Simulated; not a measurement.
The system is SnAs.

```
CELL_PARAMETERS angstrom
0.00000 2.84050 2.84050
2.84050 0.00000 2.84050
2.84050 2.84050 0.00000
ATOMIC_POSITIONS crystal
Sn 0.00000 0.00000 0.00000
As 0.50000 0.50000 0.50000
```

| Item | Value |
| --- | --- |
| Program | unnamed code |
| Task | relaxation of cell and atoms |
| Functional | PBEsol |
| Dispersion | D3(BJ) |
| Potentials or basis | built-in PAW |
| Cutoff | 420 eV (not typed: the program's choice for these potentials) |
| k mesh | 8 × 8 × 8 |
| Occupations | fermi-dirac, width 0.05 eV |
| Spin | no spin polarisation |

At the start: volume 22.92 Å³/atom.

Q: How do energy, volume and symmetry change on relaxing?

A: It ends after 5 steps and the volume is 22.46 Å³/atom (-2.0 %); space group Fm-3m (No. 225, to 0.05 Å).

The path:
```csv
step,energy change (eV),largest force (eV/Å),volume (Å³)
1,0.0000,0.0000,45.84
2,-0.0006,0.0000,44.03
3,-0.0047,0.0000,44.95
4,-0.0047,0.0000,44.91
5,-0.0045,0.0000,44.91
```

Final structure:
```
Sn As
1.0
     0.00000    2.82125    2.82125
     2.82125    0.00000    2.82125
     2.82125    2.82125    0.00000
Sn As
1 1
Direct
  0.00000 0.00000 0.00000
  0.50000 0.50000 0.50000
```

Caveat: the plane-wave basis is chosen anew once the cell has moved, so the energies of steps on either side of that aren't comparable; pairwise dispersion overbinds metals, which lowers pressure and volume; the PAW data sets come from PBE, with cores solved anew for the run's functional, which leaves a small shift of forces and pressure.

The PBEsol+D3(BJ) cell relaxation behind this (2 atoms in its input) needed 4.8 s on 2 threads of Arm Neoverse V1, with a peak memory of 0.34 GiB. Command: `dft run input.yaml --threads 2 --pin off --max-ram 5632MiB --backend cpu --events-out ev --progress --plain --runs-dir out`. The host was shared, and the program was a development build.
